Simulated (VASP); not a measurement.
# LaSe under changes of volume

One of the cells (28.374 Å³/atom); the others are scaled copies at fixed shape and fractional positions:

```
La Se
1.0
     0.00000    3.05007    3.05007
     3.05007    0.00000    3.05007
     3.05007    3.05007    0.00000
La Se
1 1
Direct
  0.00000 0.00000 0.00000
  0.50000 0.50000 0.50000
```

```yaml
Program: VASP 6.6.1
Functional: PBE
Potentials_or_basis: VASP PAW PBE potentials, release 64 (La, Se)
Cutoff: 520 eV
k_mesh: 8 × 8 × 8
Occupations: fermi-dirac, width 0.05 eV
Spin: no spin polarisation
```

```tsv
volume (Å³/atom)	energy over the lowest point (meV/atom)	pressure (GPa)
26.149	?	?
26.705	25.63	5.0
27.262	11.38	3.2
28.374	0.00	0.2
28.931	1.71	-1.1
29.487	7.68	-2.3
```

What does the run at 26.149 Å³/atom give?

Energy over the lowest point 46.46 meV/atom; pressure 7.0 GPa.

Worked out: A Birch-Murnaghan fit of order 3 (a polynomial in V^(-2/3)) to the other rows has its minimum at 28.44 Å³/atom with B0 = V·E''(V) = 69 GPa and B' = 4.5. It gives 46.43 meV/atom at 26.149 Å³/atom, against the run's 46.46, and -dE/dV = 7.0 GPa, against 7.0.

Energies are extrapolated to zero smearing.

Run times: 6 timed runs behind this (PBE equation of state; inputs of 2 atoms) needed 38 to 51 s of wall time each (median 40 s), on one MPI rank of AMD EPYC 7R13 (Zen 3). Launch command: `mpirun -np 1 vasp_std > vasp.out`. The hosts were shared with other jobs.
